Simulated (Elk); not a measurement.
## Doping LiPb through the nuclear charge of Pb

In a virtual crystal each site holds one averaged atom with a fractional nuclear charge, a model of a random alloy or of doping without local disorder.

The cell is held:

```
cell (Å)
  3.5220 0.0000 0.0000
  0.0000 3.5220 0.0000
  0.0000 0.0000 3.5220
atom  nuclear charge  fractional position
  1  3.00  0.5000 0.5000 0.5000
  2  82.00  0.0000 0.0000 0.0000
```

The cell is entry 1522614 of the Crystallography Open Database, unrelaxed.

Computed with Elk 11.2.3 (with local patches); functional PBE, scalar-relativistic. Settings: a Γ-centred 9×9×9 k mesh, Fermi–Dirac smearing of 0.054 eV, R·Kmax = 7.5, lmax = 8, sphere radii Li 1.98, Pb 3.08 bohr, no spin polarisation. Methods: all-electron APW+lo with Dirac cores.

Spin–orbit coupling is left out of the bands (the Dirac cores keep it), which matters for the heavy atoms. Elk's basis wasn't converged run by run.

Atom 2 changes charge, and the electrons follow. A fractional atom takes the basis of the next heavier element. N(EF) comes from the interpolated density of states, gaps from the mesh and a band path.

| charges | gap (eV) | N(EF), interpolated DOS (states/eV/atom) | sphere electrons − Z, atom 2 | interstitial electrons |
| --- | --- | --- | --- | --- |
| 82.00 (Pb) | 0.00 | 0.34 | -0.954 | 1.751 |
| 82.15 (Pb–Bi) | 0.00 | 0.34 | -0.974 | ? |
| 82.30 (Pb–Bi) | 0.00 | 0.32 | -0.993 | 1.788 |
| host + 0.30 e on a uniform background | 0.00 | 0.32 | -0.808 | ? |

(1) What belongs in the row "82.15 (Pb–Bi)", column "interstitial electrons"?

(2) Fill in "interstitial electrons" for the row "host + 0.30 e on a uniform background".

## Answers

(1) 1.770.

(2) 1.882.

Cost: 4 timed runs behind this (inputs of 2 atoms) needed 15 s of wall time each, on one thread of Intel Xeon 6975P-C (Granite Rapids). Launch command: `OMP_NUM_THREADS=1 elk`. The machines were shared, so the times are rough.
